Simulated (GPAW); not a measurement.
Runs of GPAW 26.7.0 on Te2Mo. It takes space group P6_3/mmc (No. 194, hexagonal). The conventional cell has a = 3.518 Å, b = 3.518 Å, c = 13.974 Å, α = 90.00°, β = 90.00°, γ = 120.00°. Around Te (site symmetry 3m) lie 3 Mo at 2.72 Å. Mo (site symmetry -6m2) is surrounded by 6 Te at 2.72 Å. 

```tsv
task	level	potentials or basis	spin	cell	band path	band points	spin axis theta (degrees)	spin axis phi (degrees)	optimizer	gap on the mesh (eV)	pressure (GPa)	relaxed volume (Å³/atom)	largest force (eV/Å)
band structure	optPBE-vdW	GPAW PAW data sets (gpaw-data 1.2.1), pw	SOC, no magnetisation	as given	GMKGALHA,LM,KH	60	90	0	-	(d)	-	-	0.41
relaxation of cell and atoms	PBEsol+D4	PAW data sets generated in the run's folder for this functional, pw	off	relaxed	-	-	-	-	BFGS	0.48	0.0	23.17	-
band structure	TASK	GPAW PAW data sets (gpaw-data 1.2.1), pw	SOC, no magnetisation	as given	GMKGALHA,LM,KH	80	0	0	-	(b)	7.1	-	0.27
relaxation of cell and atoms	AM05+D4	PAW data sets generated in the run's folder for this functional, pw	off	relaxed	-	-	-	-	LBFGS	0.56	-0.1	23.25	0.01
relaxation of cell and atoms	mBEEF	GPAW PAW data sets (gpaw-data 1.2.1), pw	off	relaxed	-	-	-	-	LBFGS	1.39	-0.1	(c)	0.01
band structure	rSCAN	GPAW PAW data sets (gpaw-data 1.2.1), pw	SOC, no magnetisation	as given	GMKGALHA,LM,KH	80	54.7	45	-	0.79	1.5	-	(a)
relaxation of cell and atoms	RPBE+D3(BJ)	the program's PAW data sets (release 1.2.1) made for this functional, pw	off	relaxed to -1 GPa	-	-	-	-	BFGS	none	-1.0	-	0.02
```

Alike in all rows: k mesh 5 × 5 × 2; cutoff (eV) 600; smearing fermi-dirac 0.05 eV; the mesh is coarse, so values aren't converged.

Fill in the values left out.

(a) 0.15; (b) 0.99; (c) 28.68; (d) 0.69.

Caveats: some runs use coarse meshes; the PAW data sets were made with another functional, which shifts forces and pressure a little (some runs); the real-space grid changes only in steps as the cell moves (some runs); spin-orbit coupling was added after a scalar SCF, so levels and gaps hold it while energy, forces, pressure and moments don't (some runs); this program's spin-orbit splittings come out too wide for heavy elements (some runs); spin-orbit coupling is left out, which moves the levels of the heavy elements (some runs); an odd mesh through Γ misses points on the zone boundary, where band edges often lie (some runs); the volume moved by +15 % from the deposited cell, more than functionals usually miss (some runs).

A k mesh can miss the band edges, and rows without SOC leave out spin-orbit coupling on Mo, Te.

A gap of «none» marks a metal or a gap under the smearing width.

Runs at the PBE level aren't shown here.

Wall times with 6 atoms in the input: optPBE-vdW band structure, 2.6 min; TASK band structure, 4.1 min; RPBE+D3(BJ) cell relaxation, 4.4 min; AM05+D4 cell relaxation, 5.1 min; rSCAN band structure, 7.6 min; PBEsol+D4 cell relaxation, 10 min; mBEEF cell relaxation, 28 min. They ran on one thread of various AMD EPYC and Intel Xeon processors. The times give a sense of scale, and aren't a controlled comparison. The hosts were shared, so the times are rough.
